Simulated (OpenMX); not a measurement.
# Rh (Fm-3m) in OpenMX: density of states with LDA

Aim: the density of states of Rh with LDA.

Everything below comes from runs of OpenMX 3.8.5. Logs are shortened: lines on timing, memory, paths and dates and some standing lists are left out, and cuts for length are marked.

## (1) Starting point

Symmetry: Fm-3m, No. 225, cubic system. The conventional cell has a = 3.796 Å, b = 3.796 Å, c = 3.796 Å, α = 90.00°, β = 90.00°, γ = 90.00°. Around Rh (site symmetry m-3m) lie 12 Rh at 2.68 Å.

## (2) Density of states, LDA

Contents of Rh.dat:

```
System.CurrrentDirectory             ./
System.Name                          Rh
DATA.PATH                            ./DFT_DATA13
level.of.stdout                      1
level.of.fileout                     0
Species.Number                       1
<Definition.of.Atomic.Species
  Rh  Rh7.0-s3p2d2f1         Rh_CA13
Definition.of.Atomic.Species>

Atoms.Number                         1
Atoms.SpeciesAndCoordinates.Unit     FRAC
<Atoms.SpeciesAndCoordinates
    1  Rh    0.0000000000    0.0000000000    0.0000000000   7.500  7.500
Atoms.SpeciesAndCoordinates>

Atoms.UnitVectors.Unit               Ang
<Atoms.UnitVectors
     0.0000000000    1.8978500000    1.8978500000
     1.8978500000    0.0000000000    1.8978500000
     1.8978500000    1.8978500000    0.0000000000
Atoms.UnitVectors>

scf.XcType                           LDA
scf.SpinPolarization                 off
scf.ElectronicTemperature            580.226
scf.energycutoff                     400.0
scf.maxIter                          100
scf.EigenvalueSolver                 band
scf.Kgrid                            13 13 13
scf.Mixing.Type                      rmm-diisk
scf.Init.Mixing.Weight               0.05
scf.Min.Mixing.Weight                0.001
scf.Max.Mixing.Weight                0.3
scf.Mixing.History                   25
scf.Mixing.StartPulay                8
scf.criterion                        1.0e-8
scf.stress.tensor                    on
MD.Type                              nomd
Dos.fileout                          on
Dos.Erange                           -10.0 10.0
Dos.Kgrid                            17 17 17
```

Contents of dos.in:

```
1
1
```

Contents of pdos.in:

```
1
2
1
```

Potentials or basis: OpenMX 2013 LDA set, Rh7.0-s3p2d2f1, grid cutoff 400 Ry.

Run with:

```sh
> openmx Rh.dat -nt 1 > Rh.std
> DosMain Rh.Dos.val Rh.Dos.vec < dos.in
> DosMain Rh.Dos.val Rh.Dos.vec < pdos.in
```

Rh.out:

```text
Required cutoff energy (Ryd) for 3D-grids = 400.0000
      Used cutoff energy (Ryd) for 3D-grids = 419.5339, 419.5339, 419.5339
  Num. of grids of a-, b-, and c-axes = 27, 27, 27

  Num.Grid1.    27
  Num.Grid2.    27
  Num.Grid3.    27

  Cell_Volume =     92.259724961187 (Bohr^3)
  GridVol     =      0.004687279630 (Bohr^3)
  Cell vectors (bohr) of the grid cell (gtv)
    gtv_a =  0.000000000000,  0.132830239534,  0.132830239534
    gtv_b =  0.132830239534,  0.000000000000,  0.132830239534
    gtv_c =  0.132830239534,  0.132830239534,  0.000000000000
    |gtv_a| =  0.187850326243
    |gtv_b| =  0.187850326243
    |gtv_c| =  0.187850326243

***********************************************************

***********************************************************
                  SCF history at MD= 1
***********************************************************

   SCF=   1  NormRD=  1.000000000000  Uele= -13.819371195536
   SCF=   2  NormRD=  1.034047484822  Uele= -13.888908338850
   SCF=   3  NormRD=  0.988325705166  Uele= -13.917701674685
   SCF=   4  NormRD=  0.490268695548  Uele= -14.236777972374
   SCF=   5  NormRD=  0.245021770962  Uele= -14.393742394993
   SCF=   6  NormRD=  0.142990582084  Uele= -14.456701013822
   SCF=   7  NormRD=  0.091389454994  Uele= -14.482906848729
   SCF=   8  NormRD=  0.060930739850  Uele= -14.493997981550
   SCF=   9  NormRD=  0.005463507392  Uele= -14.500523207469
   SCF=  10  NormRD=  0.000404459283  Uele= -14.503566614827
   SCF=  11  NormRD=  0.000009541222  Uele= -14.503491774460
   SCF=  12  NormRD=  0.000000474608  Uele= -14.503490876322
   SCF=  13  NormRD=  0.000000018187  Uele= -14.503490579067
   SCF=  14  NormRD=  0.000000003214  Uele= -14.503490589241
   SCF=  15  NormRD=  0.000000000232  Uele= -14.503490589691

***********************************************************
        Total energy (Hartree) at MD = 1
***********************************************************

  Uele.        -14.503490589691

  Ukin.         35.590634506014
  UH0.       -1583.602436862933
  UH1.           0.012520897341
  Una.         -31.579685012274
  Unl.          -4.804871866164
  Uxc0.         -6.639037120322
  Uxc1.         -6.639037120322
  Ucore.      1513.626473994363
  Uhub.          0.000000000000
  Ucs.           0.000000000000
  Uzs.           0.000000000000
  Uzo.           0.000000000000
  Uef.           0.000000000000
  UvdW           0.000000000000
  Utot.        -84.035438584296

  Note:
[... 19 lines left out ...]
  (see also PRB 72, 045121(2005) for the energy contributions)

  Chemical potential (Hartree)      -0.212746638309

***********************************************************
           Eigenvalues (Hartree) of SCF KS-eq.
***********************************************************

   Chemical Potential (Hatree) =  -0.21274663830851
   Number of States            =  15.00000000000000
   Eigenvalues
              Up-spin           Down-spin

   kloop=0
   k1=  -0.46154 k2=  -0.46154 k3=  -0.46154

    1   -1.93921856864479  -1.93921856864479
    2   -1.91459341902308  -1.91459341902308
    3   -1.91459335581701  -1.91459335581701
    4   -0.44055037580761  -0.44055037580761
    5   -0.32840692326950  -0.32840692326950
    6   -0.32840687562848  -0.32840687562848
    7   -0.19609506641907  -0.19609506641907
    8   -0.19271749353499  -0.19271749353499
    9   -0.19271724029945  -0.19271724029945
   10    0.11654035711943   0.11654035711943
   11    0.23114655836451   0.23114655836451
   12    0.44861898568069   0.44861898568069
   13    0.62035359172481   0.62035359172481
   14    0.62035449894273   0.62035449894273
   15    1.16576234405872   1.16576234405872
   [... 11 higher levels ...]

   kloop=1
   k1=  -0.46154 k2=  -0.46154 k3=  -0.38461

    1   -1.93782115461296  -1.93782115461296
    2   -1.91523206887815  -1.91523206887815
    3   -1.91487037372756  -1.91487037372756
    4   -0.43347560858848  -0.43347560858848
    5   -0.33387476566456  -0.33387476566456
    6   -0.32118398493447  -0.32118398493447
    7   -0.25498654261631  -0.25498654261631
    8   -0.19116183203855  -0.19116183203855
    9   -0.15154257013289  -0.15154257013289
   10    0.13461981492952   0.13461981492952
   11    0.30702341447813   0.30702341447813
   12    0.47496717263144   0.47496717263144
   13    0.60119758830921   0.60119758830921
   14    0.63083168017161   0.63083168017161
   15    1.06933446600207   1.06933446600207
   [... 11 higher levels ...]

   [... 1096 further k-points ...]

   kloop=1098
   k1=   0.00000 k2=  -0.00000 k3=   0.00000

    1   -1.91003340366182  -1.91003340366182
    2   -1.91003339006150  -1.91003339006150
    3   -1.91003327716029  -1.91003327716029
    4   -0.50806635007379  -0.50806635007379
    5   -0.32606529273455  -0.32606529273455
    6   -0.32606523123886  -0.32606523123886
    7   -0.32606520500528  -0.32606520500528
    8   -0.24678192759393  -0.24678192759393
    9   -0.24678186927171  -0.24678186927171
   10    0.45442812533400   0.45442812533400
   11    0.54980061369908   0.54980061369908
   12    0.68206971887091   0.68206971887091
   13    0.68206972485401   0.68206972485401
   14    0.68206978748073   0.68206978748073
   15    1.36383431643312   1.36383431643312
   [... 11 higher levels ...]

***********************************************************
                   Mulliken populations
***********************************************************

  Total spin moment (muB)   0.000000000

                    Up spin      Down spin     Sum           Diff
      1   Rh      7.500000000  7.500000000  15.000000000   0.000000000

 Sum of MulP: up   =     7.50000 down          =     7.50000
              total=    15.00000 ideal(neutral)=    15.00000

  Decomposed Mulliken populations

    1   Rh          Up spin      Down spin     Sum           Diff
            multiple
  s           0    0.259709833  0.259709833   0.519419666   0.000000000
   sum over m      0.259709833  0.259709833   0.519419666   0.000000000
  s           1   -0.003017433 -0.003017433  -0.006034866   0.000000000
   sum over m     -0.003017433 -0.003017433  -0.006034866   0.000000000
  s           2   -0.000208987 -0.000208987  -0.000417973   0.000000000
   sum over m     -0.000208987 -0.000208987  -0.000417973   0.000000000
   sum over m+mul  0.256483413  0.256483413   0.512966827   0.000000000
  px          0    0.995210227  0.995210227   1.990420453   0.000000000
  py          0    0.995210227  0.995210227   1.990420454   0.000000000
  pz          0    0.995210238  0.995210238   1.990420475   0.000000000
   sum over m      2.985630691  2.985630691   5.971261383   0.000000000
  px          1    0.108955310  0.108955310   0.217910620   0.000000000
  py          1    0.108955000  0.108955000   0.217910000   0.000000000
  pz          1    0.108955016  0.108955016   0.217910032   0.000000000
   sum over m      0.326865326  0.326865326   0.653730652   0.000000000
   sum over m+mul  3.312496017  3.312496017   6.624992035   0.000000000
  d3z^2-r^2   0    0.824648183  0.824648183   1.649296366   0.000000000
  dx^2-y^2    0    0.824648343  0.824648343   1.649296686   0.000000000
  dxy         0    0.750449103  0.750449103   1.500898206   0.000000000
  dxz         0    0.750449345  0.750449345   1.500898689   0.000000000
  dyz         0    0.750450097  0.750450097   1.500900195   0.000000000
   sum over m      3.900645071  3.900645071   7.801290142   0.000000000
  d3z^2-r^2   1    0.000897819  0.000897819   0.001795638   0.000000000
  dx^2-y^2    1    0.000897787  0.000897787   0.001795574   0.000000000
  dxy         1   -0.004792414 -0.004792414  -0.009584828   0.000000000
  dxz         1   -0.004792412 -0.004792412  -0.009584823   0.000000000
  dyz         1   -0.004792404 -0.004792404  -0.009584808   0.000000000
   sum over m     -0.012581624 -0.012581624  -0.025163247   0.000000000
   sum over m+mul  3.888063447  3.888063447   7.776126895   0.000000000
  f5z^2-3r^2  0    0.006646802  0.006646802   0.013293603   0.000000000
  f5xz^2-xr^2 0    0.005550195  0.005550195   0.011100390   0.000000000
  f5yz^2-yr^2 0    0.005550196  0.005550196   0.011100391   0.000000000
  fzx^2-zy^2  0    0.004892235  0.004892235   0.009784470   0.000000000
  fxyz        0    0.008340006  0.008340006   0.016680012   0.000000000
  fx^3-3*xy^2 0    0.005988849  0.005988849   0.011977697   0.000000000
  f3yx^2-y^3  0    0.005988840  0.005988840   0.011977680   0.000000000
   sum over m      0.042957122  0.042957122   0.085914244   0.000000000
   sum over m+mul  0.042957122  0.042957122   0.085914244   0.000000000

***********************************************************
       xyz-coordinates (Ang) and forces (Hartree/Bohr)
***********************************************************

<coordinates.forces
  1
    1    Rh     0.00000   0.00000   0.00000  -0.000000000000 -0.000000000000  0.000000000000
coordinates.forces>

***********************************************************
       Fractional coordinates of the final structure
***********************************************************

     1     Rh     0.00000000000000   0.00000000000000   0.00000000000000
```

Run time: 1.9 min. Hardware: 1 thread of Arm Neoverse V2, shared host; peak memory 0.63 GiB.

What came out:

| Quantity | Value |
| --- | --- |
| Free energy | -2286.7327 eV |
| Pressure | -7.5 GPa |
| Band gap on the k mesh | none (metal or under the smearing width) |

Levels at points of the mesh, in eV from the Fermi level:
| k point | band 5 | band 6 | band 7 | band 8 | band 9 | band 10 |
| --- | --- | --- | --- | --- | --- | --- |
| (0.00, 0.00, 0.00) | -3.08 | -3.08 | -3.08 | -0.93 | -0.93 | 18.15 |

States per cell in windows of 0.5 eV (zero at the Fermi level; states under -8 eV left out):
| from (eV) | total | Rh1_d | Rh1_p | Rh1_s | Rh1_f |
| --- | --- | --- | --- | --- | --- |
| -8.0 | 0.01 | 0.00 | 0.00 | 0.01 | 0.00 |
| -7.5 | 0.03 | 0.00 | 0.00 | 0.03 | 0.00 |
| -7.0 | 0.05 | 0.00 | 0.01 | 0.04 | 0.00 |
| -6.5 | 0.16 | 0.08 | 0.02 | 0.06 | 0.00 |
| -6.0 | 0.73 | 0.54 | 0.06 | 0.13 | 0.00 |
| -5.5 | 0.95 | 0.78 | 0.07 | 0.09 | 0.01 |
| -5.0 | 0.67 | 0.58 | 0.05 | 0.03 | 0.01 |
| -4.5 | 0.61 | 0.54 | 0.05 | 0.01 | 0.01 |
| -4.0 | 0.64 | 0.58 | 0.05 | 0.01 | 0.01 |
| -3.5 | 0.71 | 0.62 | 0.07 | 0.02 | 0.01 |
| -3.0 | 1.18 | 1.06 | 0.09 | 0.02 | 0.01 |
| -2.5 | 0.61 | 0.53 | 0.06 | 0.01 | 0.01 |
| -2.0 | 0.68 | 0.60 | 0.06 | 0.01 | 0.01 |
| -1.5 | 0.73 | 0.67 | 0.04 | 0.01 | 0.01 |
| -1.0 | 0.65 | 0.60 | 0.03 | 0.01 | 0.01 |
| -0.5 | 0.58 | 0.55 | 0.02 | 0.01 | 0.00 |
| 0.0 | 0.84 | 0.80 | 0.02 | 0.01 | 0.00 |
| 0.5 | 0.67 | 0.64 | 0.02 | 0.01 | 0.00 |
| 1.0 | 0.11 | 0.08 | 0.02 | 0.01 | 0.00 |
| 1.5 | 0.12 | 0.07 | 0.03 | 0.01 | 0.00 |
| 2.0 | 0.11 | 0.06 | 0.04 | 0.01 | 0.00 |
| 2.5 | 0.13 | 0.06 | 0.05 | 0.02 | 0.00 |
| 3.0 | 0.12 | 0.05 | 0.05 | 0.01 | 0.00 |
| 3.5 | 0.13 | 0.05 | 0.06 | 0.02 | 0.00 |
| 4.0 | 0.12 | 0.04 | 0.06 | 0.01 | 0.00 |
| 4.5 | 0.12 | 0.04 | 0.06 | 0.01 | 0.00 |
| 5.0 | 0.11 | 0.03 | 0.06 | 0.01 | 0.00 |
| 5.5 | 0.11 | 0.03 | 0.06 | 0.01 | 0.00 |
| 6.0 | 0.09 | 0.03 | 0.05 | 0.01 | 0.00 |
| 6.5 | 0.09 | 0.02 | 0.05 | 0.01 | 0.00 |
| 7.0 | 0.07 | 0.02 | 0.04 | 0.01 | 0.00 |
| 7.5 | 0.05 | 0.01 | 0.03 | 0.00 | 0.00 |

Caveat: the basis of atomic orbitals isn't converged, which shifts pressures, moduli and gaps.
